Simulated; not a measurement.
# EuS (Fm-3m): single point with PBE

Aim: the single point of EuS with PBE.

All numbers are computed with an electronic-structure code; they aren't measurements. Logs are shortened: lines on timing, memory, paths and dates and some standing lists are left out, and cuts for length are marked.

**What was measured.**

“Crystal-field mediated electronic transitions of EuS up to 35 GPa”, 2022, pmc:8786971 reports, for a powder of EuS at 300 K: band gap 1.72 eV (optical).

How close the calculation comes is told below.

**1. The structure**

Symmetry: Fm-3m, No. 225, cubic system. The conventional cell has a = 5.957 Å, b = 5.957 Å, c = 5.957 Å, α = 90.00°, β = 90.00°, γ = 90.00°. Eu (site symmetry m-3m) has 6 S at 2.98 Å as nearest neighbours. S (site symmetry m-3m) is surrounded by 6 Eu at 2.98 Å.

**2. Single point, PBE, collinear spin, ferromagnetic start**

The input, input.yaml:

```yaml
crystal:
  lattice:
    - [0.0, 2.9785, 2.9785]
    - [2.9785, 0.0, 2.9785]
    - [2.9785, 2.9785, 0.0]
  atoms:
    - { symbol: Eu, position: [0.0, 0.0, 0.0], spin: 8.5 }
    - { symbol: S, position: [0.5, 0.5, 0.5] }
hamiltonian:
  xc: pbe
  pseudopotentials: { kind: paw }
magnetization:
  spin_polarized: true
kpoints:
  mp_grid: { grid: [8, 8, 8] }
scf:
  occupations: { method: fermi_dirac, width: 0.05 }
output:
  forces: true
  stress: true
  eigenvalues: true
  write_density: true
  write_potential: true
  elf: true
  volumetric_format: npy
```

Potentials or basis: built-in PAW.

On the command line:

```bash
> dft run input.yaml --threads 2 --pin off --max-ram 5120MiB --backend cpu --events-out ev --progress --plain --runs-dir out
```

The program printed:

```text
Warning: where an SCF of this run starts from atoms to list the orders of its open shells, Eu (site 0, from 0) starts with 6.32 μB on its 4f shell and 0.68 μB on its 5d shell, in the place of the 8.50 μB that the deck gives it: its open shells can hold no more by Hund's first rule. To start from spheres of the given moment, type scf.initial_density.shell_occupations: []
Warning: RAYON_NUM_THREADS=2 ignored (pool sized by the plan → 2); use --threads N
Engine: dft, aarch64-unknown-linux-gnu
Pseudopotentials: kind: paw
Pseudopotential: Eu, paw, valence charge 17, recommended cutoff 420 eV (normal), Eu.paw
Pseudopotential: S, paw, valence charge 6, recommended cutoff 420 eV (normal), S.paw
Functional definition: PBE
  parameter kappa = 0.804
  parameter beta = 0.06672455060314922
  exchange = pbe_x(kappa = kappa, mu = beta*pi^2/3)
  correlation = pbe_c(beta = beta)
Crystal: 2 atoms, lattice volume = 52.847 Å³
Basis set: ecut = 420 eV, 1037 PW (Γ), exchange–correlation on 60×60×60 points (8 copies of the dense FFT grid, shifted against one another)
Bands: 20, of which v1, the nominal top of the filled ones, is band 12 counted from 1 (11 counted from 0)
Symmetry: 48 space group operations
Space group: Fm-3m (ITA 225), of the structure as read, at distance tolerance 3.8e-5 Å
Magnetic group: BNS 225.116 (UNI 1618), of the structure as read, at distance tolerance 3.8e-5 Å
k-points: 29 of 512
Non-local potential: Eu, projectors of the file, l = 0: 3, l = 1: 2, l = 2: 2, l = 3: 3
Non-local potential: S, projectors of the file, l = 0: 2, l = 1: 2, l = 2: 2
PAW form: soft (Blöchl's): semilocal exchange-correlation on the pseudo side does not see the compensation charge
PAW one-centre angular grid: Eu, 590 points (default); XC on 64 Gauss nodes
PAW one-centre angular grid: S, 110 points (default); XC on 64 Gauss nodes
Initial density: superposition of atomic densities (chi_scale 0.1, normalization cell)
Starting moments: Σ|m| = 8.5 μB on 1 of 2 sites
Initial wavefunctions: pseudopotential atomic-orbital guess
Functional: x = pbe(κ = 0.804, μ = 0.2195149727645171), c = pbe(β = 0.06672455060314922)
SCF iter   1: F=—  HF=-9672.052942 eV  |F-HF|=—  |Δ(HF+E_count)|=         —  Δρ=3.95e-2 (↑3.95e-2 ↓2.35e-2)  dr2=9.85e-1  dr2_m=3.56e-1  M=6.829 μB ∫|m|=6.924 μB  β_m=0.30  ethr=3.10e-3  ⟨swp⟩=5.9  Hψ=5853  notcnv=0
Mixer restart at iter 1: flushing history
preconditioner: auto → Kerker (q_TF=auto, 2.375 Å⁻¹)  [metal: Δε(μ)=0.030 eV  Ē_g=12.092 eV  σ=0.050 eV  W_gap=0.15  n_scr=14 (ndim 8)  ℏωp=23.4 eV  f_vac=0.000  D(μ)=3.96/eV (n_scr^D=58)]
spin=Collinear: Kerker preconditioning applied to the charge; magnetization (m = ρ↑ − ρ↓) channel mixes plain (no charge-response kernel on spin).
SCF iter   2: F=—  HF=-9672.237352 eV  |F-HF|=—  |Δ(HF+E_count)|=   1.84e-1  Δρ=2.65e-2 (↑2.65e-2 ↓1.68e-2)  dr2=5.00e-1  dr2_m=1.63e-1  M=6.838 μB ∫|m|=6.936 μB  β_m=0.55  ethr=3.10e-3  ⟨swp⟩=2.5  Hψ=2194  notcnv=0  defer=73
SCF iter   3: F=—  HF=-9672.634905 eV  |F-HF|=—  |Δ(HF+E_count)|=   3.98e-1  Δρ=1.51e-2 (↑1.51e-2 ↓4.60e-3)  dr2=1.28e-1  dr2_m=3.13e-2  M=6.890 μB ∫|m|=7.012 μB  β_m=0.64  ethr=2.18e-3  ⟨swp⟩=2.8  Hψ=2156  notcnv=0  defer=77
SCF iter   4: F=—  HF=-9672.827045 eV  |F-HF|=—  |Δ(HF+E_count)|=         —  Δρ=6.59e-3 (↑6.59e-3 ↓2.65e-3)  dr2=4.95e-2  dr2_m=3.34e-3  M=6.951 μB ∫|m|=7.077 μB  β_m=0.64  ethr=5.57e-4  ⟨swp⟩=2.8  Hψ=2692  notcnv=0  defer=78
Mixer restart at iter 4: flushing history
SCF iter   5: F=—  HF=-9672.869225 eV  |F-HF|=—  |Δ(HF+E_count)|=   4.22e-2  Δρ=4.30e-3 (↑4.30e-3 ↓1.82e-3)  dr2=2.64e-2  dr2_m=1.21e-3  M=6.964 μB ∫|m|=7.093 μB  β_m=0.68  ethr=2.15e-4  ⟨swp⟩=2.8  Hψ=1940  notcnv=0  defer=77
SCF iter   6: F=—  HF=-9672.895165 eV  |F-HF|=—  |Δ(HF+E_count)|=   2.59e-2  Δρ=1.20e-3 (↑1.20e-3 ↓8.09e-4)  dr2=3.49e-3  dr2_m=7.68e-5  M=6.982 μB ∫|m|=7.113 μB  β_m=0.88  ethr=1.15e-4  ⟨swp⟩=3.1  Hψ=2729  notcnv=0  defer=80
SCF iter   7: F=—  HF=-9672.895753 eV  |F-HF|=—  |Δ(HF+E_count)|=   5.89e-4  Δρ=1.50e-3 (↑1.50e-3 ↓3.78e-4)  dr2=1.19e-3  dr2_m=2.19e-4  M=6.984 μB ∫|m|=7.114 μB  β_m=0.79  ethr=1.52e-5  ⟨swp⟩=2.3  Hψ=2269  notcnv=0  defer=80
SCF iter   8: F=—  HF=-9672.896264 eV  |F-HF|=—  |Δ(HF+E_count)|=   5.10e-4  Δρ=1.96e-4 (↑1.87e-4 ↓1.96e-4)  dr2=1.29e-4  dr2_m=1.16e-7  M=6.983 μB ∫|m|=7.113 μB  β_m=0.90  ethr=5.15e-6  ⟨swp⟩=2.1  Hψ=2326  notcnv=0  defer=80
SCF iter   9: F=—  HF=-9672.896327 eV  |F-HF|=—  |Δ(HF+E_count)|=   6.29e-5  Δρ=1.71e-4 (↑1.71e-4 ↓6.22e-5)  dr2=1.96e-5  dr2_m=3.25e-6  M=6.983 μB ∫|m|=7.113 μB  β_m=0.95  ethr=5.60e-7  ⟨swp⟩=2.8  Hψ=1754  notcnv=0  defer=79
SCF iter  10: F=—  HF=-9672.893052 eV  |F-HF|=—  |Δ(HF+E_count)|=   3.27e-3  Δρ=3.16e-5 (↑3.16e-5 ↓1.44e-5)  dr2=7.49e-7  dr2_m=8.48e-8  M=6.983 μB ∫|m|=7.114 μB  β_m=0.97  ethr=8.52e-8  ⟨swp⟩=2.0  Hψ=1823  notcnv=0  defer=79
SCF iter  11: F=—  HF=-9672.893053 eV  |F-HF|=—  |Δ(HF+E_count)|=   9.25e-7  Δρ=8.93e-6 (↑8.93e-6 ↓2.85e-6)  dr2=4.78e-8  dr2_m=9.94e-9  M=6.983 μB ∫|m|=7.114 μB  β_m=0.98  ethr=3.26e-9  ⟨swp⟩=2.0  Hψ=1805  notcnv=0  defer=79
SCF iter  12: F=-9672.893053 eV  HF=-9672.893053 eV  |F-HF|=8.53e-10  |Δ(HF+E_count)|=   3.98e-8  Δρ=2.91e-6 (↑2.91e-6 ↓1.05e-6)  dr2=5.75e-9  dr2_m=8.91e-10  M=6.983 μB ∫|m|=7.114 μB  ethr=2.08e-10  ⟨swp⟩=10.6  Hψ=7733  notcnv=0
SCF 1 converged in 12 iterations: F = -9672.893053 eV  dr2 = 5.75e-9
SCF converged after 12 iterations
Magnetization: 6.9826 μB (14.9913 up, 8.0087 down)
Absolute magnetization: 7.1136 μB (∫|ρ↑−ρ↓|, with the PAW one-centre terms)
Spin contamination: 0.0108 ħ² per cell (⟨S²⟩ above its minimum at these occupations)
Per-site moments (μB) at R_I (Å): [(6.759039648104328, 1.22863125), (-0.059048303534041, 1.22863125)]
Free energy (F): -9672.893053 eV
Harris-Foulkes:  -9672.893053 eV  (|F-HF|=8.53e-10)
Internal energy: -9672.883475 eV  (E = F + TS)
E sigma→0 (E₀):  -9672.888264 eV
Entropy (-TS):   -0.009578 eV (-4.789 meV/atom)
Fermi energy:    10.347768 eV
--- Per-component energies (eV) ---
  E_band       = -7.760707
  E_kinetic    = 460.215466
  E_local      = -2149.641013  (includes V_loc(G=0)·N_el)
  E_nonlocal   = 499.292255
  E_hartree    = 850.216082
  E_xc         = -276.257842
  E_vxc        = -292.789921  (∫ρ·V_xc dr)
  E_paw        = -6987.063742  (= ΣΔE_a)
  E_vpaw       = -225.266446  (= ΣTr[D̂ρ^β])
  E_aug_tail   = 0.000002  (compensation charges beyond the density's cutoff)
  E_ewald      = -2069.644683
  E_smearing   = -0.009578  (= −TS)
  E_closure    = -0.000000  (closes the sum)
  Σ components = -9672.893053   (vs F -9672.893053, Δ=0.00e0)
--- Forces (eV/Å), atoms counted from 1 ---
  atom   1  Eu    -0.00000000     0.00000000    -0.00000000
  atom   2  S      0.00000000    -0.00000000    -0.00000000
  max |Σ_I F_I| component: 9.43e-30 eV/Å
--- Stress (GPa, compression-positive) ---
       -2.489321       0.000000      -0.000000
        0.000000      -2.489321       0.000000
       -0.000000      -0.000000      -2.489321
  P = ⅓ Tr σ = -2.4893 GPa (-24.893 kbar)
--- Band table (eV; the first three rows and the last of 58) ---
  k-point 0 ↑: bands = ["-31.1311", "-9.8334", "-9.8334", "-9.8334", "-3.1211", "7.5777", "7.5777", "7.5777", "9.9014", "10.0594", "10.0594", "10.0594", "10.3771", "10.3771", "10.3771", "11.1727", "11.4344", "11.4344", "11.4344", "12.3010"]
  k-point 1 ↑: bands = ["-31.1292", "-9.8849", "-9.8371", "-9.8371", "-3.0030", "7.0310", "7.3781", "7.3781", "9.8941", "10.0297", "10.0297", "10.0601", "10.2020", "10.2419", "10.2419", "11.4695", "11.7274", "11.7274", "12.0572", "12.8661"]
  k-point 2 ↑: bands = ["-31.1247", "-10.0043", "-9.8459", "-9.8459", "-2.7129", "6.0465", "6.9663", "6.9663", "9.8819", "9.9782", "9.9782", "10.0617", "10.0848", "10.0987", "10.0987", "11.8136", "12.4501", "12.4501", "13.4360", "14.1614"]
  k-point 28 ↓: bands = ["-28.0357", "-7.7360", "-7.7360", "-7.6999", "-2.5360", "6.3941", "6.8053", "6.8053", "12.5748", "12.5748", "14.4540", "14.5522", "14.5892", "14.5892", "14.7395", "14.9844", "14.9844", "15.0139", "15.3898", "16.3469"]
```

Wall time 4.5 s (2 threads of Arm Neoverse V1, shared host); peak memory 0.38 GiB.

What came out:

* Free energy: -9672.8931 eV
* Pressure: -2.5 GPa
* Band gap on the k mesh: none (metal or under the smearing width)
* Net moment: 6.98 μB per cell
* Absolute moment: 7.11 μB per cell
* Site moments: Eu +6.76; S -0.06 μB

Caveat: spin-orbit coupling is left out, which moves the levels of the heavy elements; a cell with one magnetic atom can't hold antiferromagnetic order, which such compounds often take; without U or exact exchange the f levels are misplaced, which can close gaps and shift moments and volumes. The state reached can hang on the start; a lower one may exist.

**3. Against experiment**

Step 2. Against the measured gap of EuS, 1.72 eV (optical; 300 K; powder; “Crystal-field mediated electronic transitions of EuS up to 35 GPa”, 2022, pmc:8786971), the calculated 0.00 eV is off by -1.72 eV. So large a miss can be the level of theory's own, or it may mean another phase, state or a wrong row. Spin-orbit coupling on Eu is left out. The value is that of PBE on a finite k mesh, which can miss the band edges, without temperature or zero-point motion. Semilocal functionals fall short of measured gaps as a rule. The run's magnetic order (collinear spin, ferromagnetic start) needn't be the measured crystal's.
